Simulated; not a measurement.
The system is BW2.

```
W B
1.0
    -2.78400    2.78400    2.37200
     2.78400   -2.78400    2.37200
     2.78400    2.78400   -2.37200
W B
4 2
Direct
  0.83080 0.66920 0.50000
  0.33080 0.83080 0.16160
  0.16920 0.33080 0.50000
  0.66920 0.16920 0.83840
  0.75000 0.75000 0.00000
  0.25000 0.25000 0.00000
```

A run of the program on this cell left the log below. Logs are shortened: lines on timing, memory, paths and dates and some standing lists are left out, and cuts for length are marked.

```text
Warning: RAYON_NUM_THREADS=2 ignored (pool sized by the plan → 2); use --threads N
Engine: dft, x86_64-unknown-linux-gnu
Pseudopotentials: kind: paw
Pseudopotential: W, paw, valence charge 14, recommended cutoff 420 eV (normal), W.paw
Pseudopotential: B, paw, valence charge 3, recommended cutoff 420 eV (normal), B.paw
Functional definition: SPW92
  exchange = slater_x
  correlation = pw_c
Crystal: 6 atoms, lattice volume = 73.538 Å³
Basis set: ecut = 420 eV, 1463 PW (Γ)
Bands: 38, of which v1, the nominal top of the filled ones, is band 31 counted from 1 (30 counted from 0)
Symmetry: 16 space group operations
Space group: I4/mcm (ITA 140), of the structure as read, at distance tolerance 4.2e-5 Å
k-points: 40 of 343
Non-local potential: W, projectors of the file, l = 0: 3, l = 1: 2, l = 2: 2, l = 3: 1
Non-local potential: B, projectors of the file, l = 0: 2, l = 1: 2, l = 2: 1
PAW form: soft (Blöchl's): semilocal exchange-correlation on the pseudo side does not see the compensation charge
PAW frozen core: W, regenerated for the run's functional, and the local potential with it (the file was generated under x = pbe(κ = 0.804, μ = 0.2195149727645171), c = pbe(β = 0.06672455060314922))
PAW frozen core: B, regenerated for the run's functional, and the local potential with it (the file was generated under x = pbe(κ = 0.804, μ = 0.2195149727645171), c = pbe(β = 0.06672455060314922))
PAW one-centre angular grid: W, 590 points (default); XC on 64 Gauss nodes
PAW one-centre angular grid: B, 110 points (default); XC on 64 Gauss nodes
Initial density: superposition of atomic densities (neutral atoms: chi_scale 0, normalization atom), corrected by the library's trained network
[... 95 lines left out ...]
  E_closure    = 0.000000  (closes the sum)
  Σ components = -40820.684385   (vs F -40820.684385, Δ=0.00e0)
--- Forces (eV/Å), atoms counted from 1 ---
  atom   1  W      0.00218569    -0.00218569     0.00000000
  atom   2  W     -0.00218569    -0.00218569     0.00000000
  atom   3  W     -0.00218569     0.00218569     0.00000000
  atom   4  W      0.00218569     0.00218569     0.00000000
  atom   5  B     -0.00000000     0.00000000     0.00000000
  atom   6  B     -0.00000000     0.00000000     0.00000000
  max |Σ_I F_I| component: 1.80e-16 eV/Å
--- Stress (GPa, compression-positive) ---
        0.016234       0.000000       0.000000
        0.000000       0.016234       0.000000
        0.000000       0.000000       0.003404
  P = ⅓ Tr σ = 0.0120 GPa (0.120 kbar)
--- Band table (eV; the first three rows and the last of 40) ---
  k-point 0: bands = ["-51.9855", "-51.8873", "-51.8079", "-51.8079", "-16.6399", "-16.5881", "-16.5881", "-16.5052", "-16.5052", "-16.3737", "-16.3126", "-16.0094", "-15.9615", "-15.6376", "-15.6095", "-15.6095", "9.7168", "13.6238", "16.0229", "17.2436", "17.2436", "17.4513", "17.6063", "18.5664", "18.5664", "18.7655", "18.7655", "19.3314", "20.4427", "20.8805", "22.0766", "22.8792", "22.8792", "23.5054", "24.5670", "24.5670", "25.4642", "27.8140"]
  k-point 1: bands = ["-51.9786", "-51.8885", "-51.8138", "-51.8079", "-16.6449", "-16.6136", "-16.5885", "-16.5062", "-16.5048", "-16.3346", "-16.2573", "-16.0433", "-15.9275", "-15.6670", "-15.6443", "-15.6132", "9.9738", "13.7843", "15.5856", "16.6669", "17.7065", "17.7368", "17.8784", "18.0485", "18.4892", "18.5910", "18.8412", "19.2623", "20.5944", "20.9465", "22.0321", "22.3141", "22.4778", "24.0578", "24.6377", "25.1408", "25.6313", "27.1291"]
  k-point 2: bands = ["-51.9608", "-51.8908", "-51.8295", "-51.8080", "-16.6642", "-16.6107", "-16.5893", "-16.4979", "-16.4785", "-16.2728", "-16.1948", "-16.1196", "-15.8511", "-15.7855", "-15.6660", "-15.6255", "10.6665", "14.2309", "14.9399", "16.0603", "16.9350", "17.7510", "17.9870", "18.0077", "18.4086", "18.7200", "19.0240", "19.1663", "20.9374", "21.4851", "21.6111", "21.8069", "21.9660", "24.4896", "24.5980", "25.9458", "25.9714", "26.1197"]
  k-point 39: bands = ["-51.8988", "-51.8920", "-51.8632", "-51.8360", "-16.9102", "-16.6904", "-16.6432", "-16.3931", "-16.3798", "-16.3023", "-16.0104", "-15.9918", "-15.7840", "-15.7820", "-15.7351", "-15.7208", "12.9110", "14.1165", "14.9672", "15.0067", "16.0440", "16.8395", "17.4435", "18.1595", "18.6119", "19.3991", "19.5043", "19.7203", "20.1612", "20.8005", "21.1685", "22.1465", "22.4372", "22.5560", "23.3964", "24.5146", "24.7679", "25.0030"]
--- Relaxed structure (4 steps of the walk, 3 accepted, 1 SCFs on fresh bases) ---
  F+E_penalty+E_count = -40820.68438530 eV   max|allowed force component| = 2.186e-3 eV/Å   (the final SCF, on the basis selected at the relaxed cell)
  cell:  # Å, volume = 71.5704 Å³
    - [-2.752050101961829, 2.752050101961829, 2.3624384433261367]
    - [2.752050101961829, -2.752050101961829, 2.3624384433261367]
    - [2.752050101961829, 2.752050101961829, -2.3624384433261367]
  atoms:
    - { symbol: W, position: [0.8301843326158223, 0.6698156673841779, 0.5000000000000001] }
    - { symbol: W, position: [0.33018433261582203, 0.8301843326158223, 0.1603686652316443] }
    - { symbol: W, position: [0.16981566738417792, 0.33018433261582214, 0.5] }
    - { symbol: W, position: [0.669815667384178, 0.16981566738417794, 0.8396313347683559] }
    - { symbol: B, position: [0.75, 0.75, -1.3541694921472752e-35] }
    - { symbol: B, position: [0.25, 0.25, -2.256949153578792e-35] }
```

Q: Write the input and the command behind it.

A: Relaxation of cell and atoms with LDA, no spin polarisation. The files as run (others can give the same):

input.yaml
```yaml
crystal:
  lattice:
    - [-2.784, 2.784, 2.372]
    - [2.784, -2.784, 2.372]
    - [2.784, 2.784, -2.372]
  atoms:
    - { symbol: W, position: [0.8308, 0.6692, 0.5] }
    - { symbol: W, position: [0.3308, 0.8308, 0.1616] }
    - { symbol: W, position: [0.1692, 0.3308, 0.5] }
    - { symbol: W, position: [0.6692, 0.1692, 0.8384] }
    - { symbol: B, position: [0.75, 0.75, 0.0] }
    - { symbol: B, position: [0.25, 0.25, 0.0] }
hamiltonian:
  xc: lda
  pseudopotentials: { kind: paw }
kpoints:
  mp_grid: { grid: [7, 7, 7] }
scf:
  occupations: { method: fermi_dirac, width: 0.05 }
output:
  forces: true
  stress: true
  eigenvalues: true
relax:
  f_tol: 0.01
  max_steps: 40
  cell: { stress_tol: 0.05 }
```

Potentials or basis: built-in PAW.
The run is started by
```bash
$ dft run input.yaml --threads 2 --pin off --max-ram 5632MiB --backend cpu --events-out ev --progress --plain --runs-dir out
```

Caveat: the plane-wave basis is chosen anew once the cell has moved, so the energies of steps on either side of that aren't comparable; the PAW data sets come from PBE, with cores solved anew for the run's functional, which leaves a small shift of forces and pressure.

Run time: the LDA cell relaxation behind this (6 atoms in its input) took 14 s on 2 threads of AMD EPYC 7R43 (Zen 3), with a peak memory of 0.45 GiB. The host was shared, and the program was a development build.
